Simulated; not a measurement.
A crystal relaxed with r2SCAN+rVV10 in a plane-wave code has space group Fm-3m (No. 225) and a = 9.872 Å.

```
atom  site       x       y       z
  Xx    8c  0.2500  0.7500  0.7500
  Sn    4a  0.0000  0.0000  0.0000
  Cl   24e  0.2470  0.0000  0.0000
```

With r2SCAN the valence top lies at X and the conduction bottom at Γ, 2.84 eV higher; the smallest vertical gap, at Γ, is 2.87 eV. HSE06 gives an indirect gap of 3.46 eV, from X to Γ; the least direct gap is 3.69 eV at Γ. With PBE the valence top lies at X and the conduction bottom at Γ, 2.38 eV higher; the smallest vertical gap, at Γ, is 2.39 eV. Least and direct gap differ so little that the kind isn't settled. Meshes: r2SCAN 4×4×4, HSE06 4×4×4, PBE 4×4×4. r2SCAN's ε∞ is 3.7 in all directions.

**Question.** Which element is Xx?
A. Tl
B. Al
C. In
D. Ga

**Answer.** A. Xx is Tl: Tl₂SnCl₆ (started from an entry of an open crystallographic database). Around Tl lie 12 Cl at 3.49 Å; around Sn lie 6 Cl at 2.44 Å; around Cl lie 1 Sn at 2.44 Å and 4 Tl at 3.49 Å.

(Simulation; spin polarisation is off.)

Spin-orbit coupling is left out; in compounds of Pb, Bi, Tl or Hg it can lower a gap by up to about 1 eV, split its edges or invert the bands.

Timing: 7 timed runs behind this (inputs of 9 atoms) took 6.2 s to 2.9 min of wall time each (median 67 s), on 2 threads of AMD EPYC 7R13 (Zen 3), plus one NVIDIA H100 GPU for 2 of the runs. The hosts were shared with other jobs. The program was a development build.
